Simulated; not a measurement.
**TiAs: single point with PBE**

TiAs:

```
As Ti
1.0
     3.68019    0.00000    0.00000
    -1.84009    3.18714    0.00000
     0.00000    0.00000    6.02367
As Ti
2 2
Direct
  0.33333 0.66667 0.25000
  0.66667 0.33333 0.75000
  0.00000 0.00000 0.00000
  0.00000 0.00000 0.50000
```

The cell is a database's computed one.

```json
{
  "Program": "unnamed code",
  "Task": "single point",
  "Functional": "PBE",
  "Potentials or basis": "built-in PAW",
  "Cutoff": "420 eV (not typed: the program's choice for these potentials)",
  "k mesh": "8 × 8 × 5",
  "Occupations": "gaussian, width 0.021 eV",
  "Spin": "no spin polarisation"
}
```

```json
{
  "Pressure": "1.1 GPa",
  "Band gap on the k mesh": "none (metal or under the smearing width)"
}
```

Stress tensor (GPa, compression positive):
```
0.51 0.00 0.00
0.00 0.51 0.00
0.00 0.00 2.15
```

Levels at points of the mesh, in eV from the Fermi level:
```tsv
k point	band 25	band 26	band 27	band 28	band 29	band 30
(0.00, 0.00, 0.00)	-0.22	-0.22	-0.08	-0.08	0.75	0.79
(0.00, -0.50, 0.00)	-2.93	-1.54	-1.46	0.56	1.01	1.05
```

Wall time 2.1 s on 2 threads of Arm Neoverse V2 (shared host), peak memory 0.37 GiB.
